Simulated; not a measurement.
Runs of the program on KCaF3. The structure is cubic, space group Pm-3m (No. 221). The conventional cell has a = 4.482 Å, b = 4.482 Å, c = 4.482 Å, α = 90.00°, β = 90.00°, γ = 90.00°. Around Ca (site symmetry m-3m) lie 6 F at 2.24 Å. Around K (site symmetry m-3m) lie 12 F at 3.17 Å. F (site symmetry 4/mmm) has 2 Ca at 2.24 Å as nearest neighbours. The cell comes from a database or a generator and needn't be the stable form of this composition.

```tsv
level	cutoff (eV)	gap on the mesh (eV)	pressure (GPa)	relaxed volume (Å³/atom)
PBEsol	420	6.26	0.0	(a)
revPBE	420	(b)	0.0	18.80
RPBE	420	(c)	0.0	19.02
BLYP	420	6.11	0.0	18.32
LDA	420	6.31	0.0	(d)
r2SCAN	500	7.14	0.0	17.22
```

Alike in all rows: task relaxation of cell and atoms; potentials or basis built-in PAW; no spin polarisation; cell relaxed; k mesh 6 × 6 × 6; smearing fermi-dirac 0.05 eV.

Estimate the missing entries.

(a) 17.12; (b) 6.25; (c) 6.20; (d) 16.14.

Caveats: the plane-wave basis is chosen anew once the cell has moved, so the energies of steps on either side of that aren't comparable; the PAW data sets come from PBE, with cores solved anew for the run's functional, which leaves a small shift of forces and pressure.

A k mesh can miss the band edges.

Runs at the PBE level aren't shown here.

Wall-clock times with 5 atoms in the input: PBEsol cell relaxation, 5.9 s; BLYP cell relaxation, 6.2 s; LDA cell relaxation, 6.3 s; revPBE cell relaxation, 6.8 s; RPBE cell relaxation, 8.7 s; r2SCAN cell relaxation, 16 s. They ran on 2 threads of Intel Xeon Platinum 8488C (Sapphire Rapids). Each time covers all that its run computed. The hosts were shared with other jobs. The program was a development build.
